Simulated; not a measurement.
**GaPt: experiment and calculation**

**Measured values to compare with.**

“Observation of giant spin-split Fermi-arc with maximal Chern number in the chiral topological semimetal PtGa”, 2020, arxiv:2003.07712 reports, for a bulk crystal of GaPt at 300 K: lattice constant a 4.9114 ± 0.0003 Å.

The calculation used DFT PBE, scalar-relativistic, plane waves, PAW.

Cutoff 420 eV; k points 8×8×8 on the computed 8-atom cell (Γ-centred); Gaussian smearing, width 0.10 eV; no spin polarisation.

Relaxed structure:

```yaml
crystal:
  lattice:
    - [4.97110, 0.00000, 0.00000]
    - [0.00000, 4.97110, 0.00000]
    - [0.00000, 0.00000, 4.97110]
  atoms:
    - { symbol: Ga, position: [0.09292, 0.09292, 0.09292] }
    - { symbol: Ga, position: [0.40708, 0.90708, 0.59292] }
    - { symbol: Ga, position: [0.90708, 0.59292, 0.40708] }
    - { symbol: Ga, position: [0.59292, 0.40708, 0.90708] }
    - { symbol: Pt, position: [0.39723, 0.39723, 0.39723] }
    - { symbol: Pt, position: [0.10277, 0.60277, 0.89723] }
    - { symbol: Pt, position: [0.60277, 0.89723, 0.10277] }
    - { symbol: Pt, position: [0.89723, 0.10277, 0.60277] }
```

```json
{"Space group": "P2_13 (No. 198)", "Volume per atom": "15.36 Å³", "Formation energy from the elements' standard states (uncorrected)": "-0.622 eV/atom", "Kohn–Sham band gap": "none (metal)", "Density of states at the Fermi level": "1.7 states/eV per cell", "Orbital (Löwdin) character within 0.5 eV of the Fermi level": "Pt 5d 47 %, Ga 4p 33 %, Ga 4s 11 %", "Bader charge by site (e)": "Ga (4 in the cell) 0.76, Pt (4 in the cell) -0.76"}
```

Spin-orbit coupling is left out, which matters for the bands of heavy elements.

A measured lattice constant a of GaPt is 4.9114 Å (300 K; “Observation of giant spin-split Fermi-arc with maximal Chern number in the chiral topological semimetal PtGa”, 2020, arxiv:2003.07712); the calculated 4.971 Å exceeds it by 1.2 %. The calculation is for 0 K without zero-point motion.

It was relaxed from a Materials Project cell. Löwdin shares on free-atom orbitals overweight diffuse shells.

Wall times with 8 atoms in the input, where recorded: PBE cell relaxation, 7.9 min; PBE single point, 9.3 min. They ran on one thread of Intel Xeon at 2.5 GHz (Skylake/Cascade Lake). Launch command: `dft run input.yaml --threads 1 --pin off --max-ram 2560MiB --backend cpu --events-out ev --progress --plain --runs-dir out`. Each time covers all that its run computed. The hosts were shared with other jobs. The program was a development build.
